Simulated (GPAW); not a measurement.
Input of a GPAW 26.7.0 run:

Contents of run.py:

```python
from ase import Atoms
from ase.dft.bandgap import bandgap
from ase.io import write
from ase.units import GPa
from gpaw import GPAW, PW

atoms = Atoms(['Pd', 'Pd', 'Pd', 'Ti'],
              cell=[[3.82, 0.0, 0.0],
                    [0.0, 3.82, 0.0],
                    [0.0, 0.0, 3.82]],
              scaled_positions=[[0.5, 0.5, 0.0],
                                [0.5, 0.0, 0.5],
                                [0.0, 0.5, 0.5],
                                [0.0, 0.0, 0.0]],
              pbc=True)

calc = GPAW(mode=PW(600),
            xc='LDA',
            kpts={'size': (7, 7, 7), 'gamma': True},
            occupations={'name': 'fermi-dirac', 'width': 0.05},
            nbands=52,
            convergence={'density': 1e-05, 'energy': 1e-05},
            maxiter=150,
            txt='gpaw.txt')
atoms.calc = calc
energy = atoms.get_potential_energy()
forces = atoms.get_forces()
stress = atoms.get_stress()
calc.write('gs.gpw')
write('result.traj', atoms)
print(f'Energy: {energy:.6f} eV')
print('Forces (eV/A):')
print(forces.round(4))
print('Stress (GPa):', (stress / GPa).round(3))
print('Fermi level:', round(calc.get_fermi_level(), 4), 'eV')
print(f'Gap: {bandgap(calc)[0]:.4f} eV, direct: {bandgap(calc, direct=True)[0]:.4f} eV')

path = atoms.cell.bandpath('GXMGRX,MR', npoints=60, eps=1e-4)
bs_calc = calc.fixed_density(kpts=path, symmetry='off', nbands=71,
                             convergence={'bands': 'CBM+6.0', 'eigenstates': 1e-6}, txt='bands.txt')
bs = bs_calc.band_structure()
bs.write('bs.json')
print(f'Gap on the path: {bandgap(bs_calc)[0]:.4f} eV')
```

Potentials or basis: the program's PAW data sets (release 1.2.1) made for this functional, pw.

Launch:

```bash
$ OMP_NUM_THREADS=1 python run.py
```

Question: Estimate the band gap along the path.

Answer: None (metal or under the smearing width).

Question: What does it give for the pressure?

Answer: 2.4 GPa.

Levels at the corners of the path, in eV from the Fermi level:
```
point  band 28  band 29  band 30  band 31  band 32  band 33
    Γ    -0.61    -0.61     1.20     1.20     1.90     1.90
    X    -2.59    -1.70    -0.61    -0.17    -0.17     0.56
    M    -2.53    -2.37    -2.31     0.20     0.20     0.45
    Γ    -0.61    -0.61     1.20     1.20     1.90     1.90
    R    -1.03    -0.05    -0.05    -0.05    -0.05     1.01
    X    -2.59    -1.70    -0.61    -0.17    -0.17     0.56
    M    -2.53    -2.37    -2.31     0.20     0.20     0.45
    R    -1.03    -0.05    -0.05    -0.05    -0.05     1.01
```

Time and hardware: the LDA band structure behind this (4 atoms in its input) took 2.5 min on one thread of Arm Neoverse V1. The host was shared with other jobs.
